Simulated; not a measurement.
# TaRu (P1): convergence with k mesh

Aim: find how far k mesh must go before the results for TaRu settle, at LDA. This setting moves, with any that are tied to it; all else stays.

Program: an electronic-structure code. These are calculated values, not measurements. Logs are shortened: lines on timing, memory, paths and dates and some standing lists are left out, and cuts for length are marked.

## 1. The cell of the first run

The typed cell holds 2 atoms: a = 2.867 Å, b = 2.867 Å, c = 4.162 Å, α = 90.00°, β = 90.00°, γ = 109.53°.

The cell comes from a database or a generator and needn't be the stable form of this composition.

The cell isn't the ideal one: atoms moved at random, drawn with an rms of 0.05 Å.

## 2. With k mesh 3 × 3 × 2

input.yaml

```yaml
crystal:
  lattice:
    - [1.654122, -2.341613, 0.0]
    - [1.654122, 2.341613, 0.0]
    - [0.0, 0.0, 4.162423]
  atoms:
    - { symbol: Ta, position: [0.508285, 0.509398, 0.495954] }
    - { symbol: Ru, position: [0.010428, -0.022121, -0.013838] }
hamiltonian:
  xc: lda
  pseudopotentials: { kind: paw }
kpoints:
  mp_grid: { grid: [3, 3, 2] }
scf:
  occupations: { method: gaussian, width: 0.1 }
output:
  forces: true
  stress: true
  eigenvalues: true
```

Potentials or basis: built-in PAW.

Started as:

```console
$ dft run input.yaml --threads 2 --pin off --max-ram 5632MiB --backend cpu --events-out ev --progress --plain --runs-dir out
```

What it wrote:

```text
Warning: RAYON_NUM_THREADS=2 ignored (pool sized by the plan → 2); use --threads N
Engine: dft, aarch64-unknown-linux-gnu
Pseudopotentials: kind: paw
Pseudopotential: Ta, paw, valence charge 13, recommended cutoff 420 eV (normal), Ta.paw
Pseudopotential: Ru, paw, valence charge 16, recommended cutoff 420 eV (normal), Ru.paw
Functional definition: SPW92
  exchange = slater_x
  correlation = pw_c
Crystal: 2 atoms, lattice volume = 32.245 Å³
Basis set: ecut = 420 eV, 627 PW (Γ)
Bands: 19, of which v1, the nominal top of the filled ones, is band 15 counted from 1 (14 counted from 0)
Symmetry: 1 space group operations
Space group: P1 (ITA 1), of the structure as read, at distance tolerance 3.2e-5 Å
k-points: 10 of 18 (time reversal used)
Non-local potential: Ta, projectors of the file, l = 0: 3, l = 1: 2, l = 2: 2, l = 3: 1
Non-local potential: Ru, projectors of the file, l = 0: 3, l = 1: 2, l = 2: 2, l = 3: 1
PAW form: soft (Blöchl's): semilocal exchange-correlation on the pseudo side does not see the compensation charge
PAW frozen core: Ta, regenerated for the run's functional, and the local potential with it (the file was generated under x = pbe(κ = 0.804, μ = 0.2195149727645171), c = pbe(β = 0.06672455060314922))
PAW frozen core: Ru, regenerated for the run's functional, and the local potential with it (the file was generated under x = pbe(κ = 0.804, μ = 0.2195149727645171), c = pbe(β = 0.06672455060314922))
PAW one-centre angular grid: Ta, 590 points (default); XC on 64 Gauss nodes
PAW one-centre angular grid: Ru, 590 points (default); XC on 64 Gauss nodes
Initial density: superposition of atomic densities (neutral atoms: chi_scale 0, normalization atom), corrected by the library's trained network
Initial wavefunctions: pseudopotential atomic-orbital guess
Functional: x = slater, c = lda
SCF iter   1: F=—  HF=-15441.002115 eV  |F-HF|=—  |Δ(HF+E_count)|=         —  Δρ=2.04e-2  dr2=5.85e-2  ethr=1.77e-3  ⟨swp⟩=5.1  Hψ=810  notcnv=0
preconditioner: auto → none  [insulator: Δε(μ)=0.286 eV  Ē_g=5.424 eV  σ=0.100 eV  W_gap=0.57  n_scr=6 (ndim 8)  ℏωp=23.6 eV  f_vac=0.000  D(μ)=3.10/eV (n_scr^D=40)  ε∞_Penn≈19.9]
SCF iter   2: F=—  HF=-15440.990685 eV  |F-HF|=—  |Δ(HF+E_count)|=   1.14e-2  Δρ=7.58e-3  dr2=5.52e-3  ethr=2.02e-4  ⟨swp⟩=1.2  Hψ=272  notcnv=0
SCF iter   3: F=—  HF=-15440.989487 eV  |F-HF|=—  |Δ(HF+E_count)|=   1.20e-3  Δρ=2.81e-3  dr2=8.54e-4  ethr=1.90e-5  ⟨swp⟩=1.9  Hψ=247  notcnv=0
SCF iter   4: F=—  HF=-15440.989313 eV  |F-HF|=—  |Δ(HF+E_count)|=   1.74e-4  Δρ=3.96e-4  dr2=2.18e-5  ethr=2.94e-6  ⟨swp⟩=1.5  Hψ=251  notcnv=0
SCF iter   5: F=—  HF=-15440.989303 eV  |F-HF|=—  |Δ(HF+E_count)|=   1.01e-5  Δρ=8.11e-5  dr2=1.13e-6  ethr=7.51e-8  ⟨swp⟩=2.6  Hψ=318  notcnv=0
SCF iter   6: F=-15440.989303 eV  HF=-15440.989303 eV  |F-HF|=4.77e-8  |Δ(HF+E_count)|=   2.93e-8  Δρ=2.38e-5  dr2=9.94e-8  ethr=3.45e-10  ⟨swp⟩=6.3  Hψ=824  notcnv=0
SCF 1 converged in 6 iterations: F = -15440.989303 eV  dr2 = 9.94e-8
SCF converged after 6 iterations
Free energy (F): -15440.989303 eV
Harris-Foulkes:  -15440.989303 eV  (|F-HF|=4.77e-8)
Internal energy: -15440.971877 eV  (E = F + TS)
E sigma→0 (E₀):  -15440.980590 eV
Entropy (-TS):   -0.017426 eV (-8.713 meV/atom)
Fermi energy:    19.939738 eV
--- Per-component energies (eV) ---
  E_band       = -194.173696
  E_kinetic    = 879.132972
  E_local      = -1983.029617  (includes V_loc(G=0)·N_el)
  E_nonlocal   = 369.190855
  E_hartree    = 662.830571
  E_xc         = -405.735878
  E_vxc        = -442.141696  (∫ρ·V_xc dr)
  E_paw        = -11490.322572  (= ΣΔE_a)
  E_vpaw       = -342.993026  (= ΣTr[D̂ρ^β])
  E_aug_tail   = -0.000084  (compensation charges beyond the density's cutoff)
  E_ewald      = -3473.868713
  E_core_change = 0.830588  (= ΣΔE_core)
  E_smearing   = -0.017426  (= −TS)
  E_closure    = -0.000000  (closes the sum)
  Σ components = -15440.989303   (vs F -15440.989303, Δ=0.00e0)
--- Forces (eV/Å), atoms counted from 1 ---
  atom   1  Ta    -0.16757592    -0.19191522    -0.27774155
  atom   2  Ru     0.16758053     0.19191437     0.27740282
  max |Σ_I F_I| component: 3.39e-4 eV/Å
--- Stress (GPa, compression-positive) ---
       -4.642930      -0.018033       0.016649
       -0.018034     -16.725468       0.107002
        0.016649       0.107000     -15.583886
  P = ⅓ Tr σ = -12.3174 GPa (-123.174 kbar)
--- Band table (eV; the first three rows and the last of 10) ---
  k-point 0: bands = ["-52.2406", "-47.7965", "-22.3843", "-22.2147", "-22.0183", "-14.3178", "-13.9290", "-13.8073", "12.0295", "14.7878", "16.5954", "17.5860", "18.6170", "19.7879", "19.9445", "21.1280", "22.7735", "23.6013", "23.7703"]
  k-point 1: bands = ["-52.2388", "-47.7996", "-22.3533", "-22.2106", "-22.0181", "-14.4015", "-13.9471", "-13.8066", "14.0354", "15.0593", "17.2448", "18.3660", "18.6322", "19.3043", "19.4898", "19.7885", "20.2980", "22.5283", "22.6798"]
  k-point 2: bands = ["-52.2170", "-47.7564", "-22.3774", "-22.3358", "-22.0947", "-14.5201", "-14.2963", "-13.8932", "14.7889", "16.3752", "17.1917", "17.4053", "18.2691", "18.6761", "19.8033", "20.3340", "22.6410", "23.3648", "23.8286"]
  k-point 9: bands = ["-52.2000", "-47.7260", "-22.3296", "-22.3077", "-22.2972", "-14.5495", "-14.2671", "-14.2524", "16.2756", "16.5580", "17.0030", "17.2213", "18.3719", "18.9261", "19.5622", "21.4635", "21.6411", "23.5063", "23.6180"]
```

Run time: 0.58 s. Hardware: 2 threads of Arm Neoverse V1, shared host; peak memory 0.27 GiB.

What came out:

```yaml
Free_energy: -15440.9893 eV
Pressure: -12.3 GPa
Largest_force: 0.377 eV/Å
Band_gap_on_the_k_mesh: none (metal or under the smearing width)
```

## 3. With k mesh 4 × 4 × 3

Edit input.yaml of step 2 so:

```diff
@@ -12,3 +12,3 @@
 kpoints:
-  mp_grid: { grid: [3, 3, 2] }
+  mp_grid: { grid: [4, 4, 3] }
 scf:
```

Potentials or basis: built-in PAW.

Started as:

```console
$ dft run input.yaml --threads 2 --pin off --max-ram 5632MiB --backend cpu --events-out ev --progress --plain --runs-dir out
```

Wall time 0.99 s (2 threads of Arm Neoverse V1, shared host); peak memory 0.28 GiB.

What came out:

| Item | Value |
| --- | --- |
| Free energy | -15441.0032 eV |
| Pressure | -13.8 GPa |
| Largest force | 0.478 eV/Å |
| Band gap on the k mesh | none (metal or under the smearing width) |

## 4. With k mesh 5 × 5 × 3

Edit input.yaml of step 3 so:

```diff
@@ -12,3 +12,3 @@
 kpoints:
-  mp_grid: { grid: [4, 4, 3] }
+  mp_grid: { grid: [5, 5, 3] }
 scf:
```

Started as:

```console
$ dft run input.yaml --threads 2 --pin off --max-ram 5632MiB --backend cpu --events-out ev --progress --plain --runs-dir out
```

Run time: 1.3 s. Hardware: 2 threads of Arm Neoverse V1, shared host; peak memory 0.29 GiB.

Results:

- Free energy: -15441.0497 eV
- Pressure: -13.8 GPa
- Largest force: 0.489 eV/Å
- Band gap on the k mesh: none (metal or under the smearing width)

## 5. With k mesh 6 × 6 × 4

Edit input.yaml of step 4 so:

```diff
@@ -12,3 +12,3 @@
 kpoints:
-  mp_grid: { grid: [5, 5, 3] }
+  mp_grid: { grid: [6, 6, 4] }
 scf:
```

Started as:

```console
$ dft run input.yaml --threads 2 --pin off --max-ram 5632MiB --backend cpu --events-out ev --progress --plain --runs-dir out
```

Wall time 2.3 s (2 threads of Arm Neoverse V1, shared host); peak memory 0.33 GiB.

What came out:

| Item | Value |
| --- | --- |
| Free energy | -15441.0132 eV |
| Pressure | -13.2 GPa |
| Largest force | 0.462 eV/Å |
| Band gap on the k mesh | none (metal or under the smearing width) |

## 6. With k mesh 7 × 7 × 5

Edit input.yaml of step 5 so:

```diff
@@ -12,3 +12,3 @@
 kpoints:
-  mp_grid: { grid: [6, 6, 4] }
+  mp_grid: { grid: [7, 7, 5] }
 scf:
```

Potentials or basis: built-in PAW.

Started as:

```console
$ dft run input.yaml --threads 2 --pin off --max-ram 5632MiB --backend cpu --events-out ev --progress --plain --runs-dir out
```

Wall time 3.6 s (2 threads of Arm Neoverse V1, shared host); peak memory 0.36 GiB.

The run converged. Its results:

```yaml
Free_energy: -15440.9954 eV
Pressure: -13.3 GPa
Largest_force: 0.466 eV/Å
Band_gap_on_the_k_mesh: none (metal or under the smearing width)
```

## 7. With k mesh 9 × 9 × 6

Edit input.yaml of step 6 so:

```diff
@@ -12,3 +12,3 @@
 kpoints:
-  mp_grid: { grid: [7, 7, 5] }
+  mp_grid: { grid: [9, 9, 6] }
 scf:
```

Started as:

```console
$ dft run input.yaml --threads 2 --pin off --max-ram 5632MiB --backend cpu --events-out ev --progress --plain --runs-dir out
```

Wall time 7 s (2 threads of Arm Neoverse V1, shared host); peak memory 0.42 GiB.

It converged, with:

```yaml
Free_energy: -15441.0316 eV
Pressure: -13.7 GPa
Largest_force: 0.474 eV/Å
Band_gap_on_the_k_mesh: none (metal or under the smearing width)
```

## 8. With k mesh 11 × 11 × 7

Edit input.yaml of step 7 so:

```diff
@@ -12,3 +12,3 @@
 kpoints:
-  mp_grid: { grid: [9, 9, 6] }
+  mp_grid: { grid: [11, 11, 7] }
 scf:
```

Started as:

```console
$ dft run input.yaml --threads 2 --pin off --max-ram 5632MiB --backend cpu --events-out ev --progress --plain --runs-dir out
```

It took 11 s on 2 threads of Arm Neoverse V1, shared host; peak memory 0.52 GiB.

Results (log left out):

- Free energy: -15441.0120 eV
- Pressure: -13.6 GPa
- Largest force: 0.473 eV/Å
- Band gap on the k mesh: none (metal or under the smearing width)

## 9. With k mesh 13 × 13 × 9

Edit input.yaml of step 8 so:

```diff
@@ -12,3 +12,3 @@
 kpoints:
-  mp_grid: { grid: [11, 11, 7] }
+  mp_grid: { grid: [13, 13, 9] }
 scf:
```

Potentials or basis: built-in PAW.

Started as:

```console
$ dft run input.yaml --threads 2 --pin off --max-ram 5632MiB --backend cpu --events-out ev --progress --plain --runs-dir out
```

Run time: 22 s. Hardware: 2 threads of Arm Neoverse V1, shared host; peak memory 0.7 GiB.

The run converged. Its results:

```yaml
Free_energy: -15441.0189 eV
Pressure: -13.6 GPa
Largest_force: 0.473 eV/Å
Band_gap_on_the_k_mesh: none (metal or under the smearing width)
```

## 10. With k mesh 16 × 16 × 11

Edit input.yaml of step 9 so:

```diff
@@ -12,3 +12,3 @@
 kpoints:
-  mp_grid: { grid: [13, 13, 9] }
+  mp_grid: { grid: [16, 16, 11] }
 scf:
```

Started as:

```console
$ dft run input.yaml --threads 2 --pin off --max-ram 5632MiB --backend cpu --events-out ev --progress --plain --runs-dir out
```

Run time: 37 s. Hardware: 2 threads of Arm Neoverse V1, shared host; peak memory 1.1 GiB.

It converged, with:

```
Free energy            : -15441.0163 eV
Pressure               : -13.6 GPa
Largest force          : 0.476 eV/Å
Band gap on the k mesh : none (metal or under the smearing width)
```

## 11. Result

```csv
k mesh,"energy less the tightest run, at zero smearing (meV/atom)",pressure (GPa),largest force (eV/Å),SCF cycles,CPU time (s),peak memory (GiB)
3 × 3 × 2,14.75,-12.32,0.377,6,1,0.27
4 × 4 × 3,5.75,-13.80,0.478,7,1.8,0.28
5 × 5 × 3,-18.46,-13.83,0.489,7,2.4,0.29
6 × 6 × 4,2.15,-13.20,0.462,8,4.4,0.33
7 × 7 × 5,11.47,-13.29,0.466,8,7,0.36
9 × 9 × 6,-8.61,-13.71,0.474,8,14,0.42
11 × 11 × 7,2.37,-13.57,0.473,7,23,0.52
13 × 13 × 9,-1.30,-13.58,0.473,8,43,0.7
16 × 16 × 11,0.00,-13.56,0.476,8,73,1.1
```

Against the tightest run, the pressure stays within 0.1 GPa from 11 × 11 × 7 on; the largest force stays within 0.005 eV/Å from 9 × 9 × 6 on. Not settled before the last step: the energy (to 1 meV/atom). Meshes of other sizes hit other points, so gaps and Fermi surfaces needn't settle smoothly. The tightest run that finished is the yardstick and may itself not be fully converged.

Caveats: the PAW data sets come from PBE, with cores solved anew for the run's functional, which leaves a small shift of forces and pressure.
